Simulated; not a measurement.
## Structures of InGaAs2: which is lowest?

Plane-wave DFT with scalar-relativistic PAW potentials, cutoff 420 eV, Γ-centred meshes chosen by cell and gap, Gaussian smearing with energies taken to zero width. Every cell was relaxed (cell and atoms) in a run of its own, within the symmetry of its start. Functional: PBE.

Relaxed structures (starts from databases or built by putting these elements on another compound's sites):
A. P-4m2, 4 atoms in the computed cell, a = 4.209 Å, c = 6.000 Å; sites (symmetry × multiplicity) In -4m2 × 1, Ga -4m2 × 1, As 2mm. × 2; start: database
B. R3m, 4 atoms in the computed cell, a = 4.221 Å, c = 20.741 Å; sites (symmetry × multiplicity) In 3m × 3, Ga 3m × 3, As 3m × 3 + 3m × 3; start: database

Task: Rank them by energy. Could pressure change the order?

Result:
| structure | group | E − E(lowest) (meV/atom) | V (Å³/atom) | gap on mesh (eV) |
| --- | --- | --- | --- | --- |
| A | P-4m2 | 0.0 | 26.57 | 0.00 |
| B | R3m | 8.5 | 26.66 | 0.00 |

A is lowest, 8 meV/atom under B. The lowest is also the densest of these, so pressure wouldn't bring one of the others in at first order. Other structures may lie lower than all of these, and vibrations aren't counted.

One of the runs behind this, the PBE cell relaxation (4 atoms in its input), took 80 s of wall time on one thread of Intel Xeon 6975P-C (Granite Rapids), with a peak memory of 0.6 GiB. Command: `dft run input.yaml --threads 1 --pin off --max-ram 2560MiB --backend cpu --events-out ev --progress --plain --runs-dir out`. The host was shared with other jobs. The program was a development build.
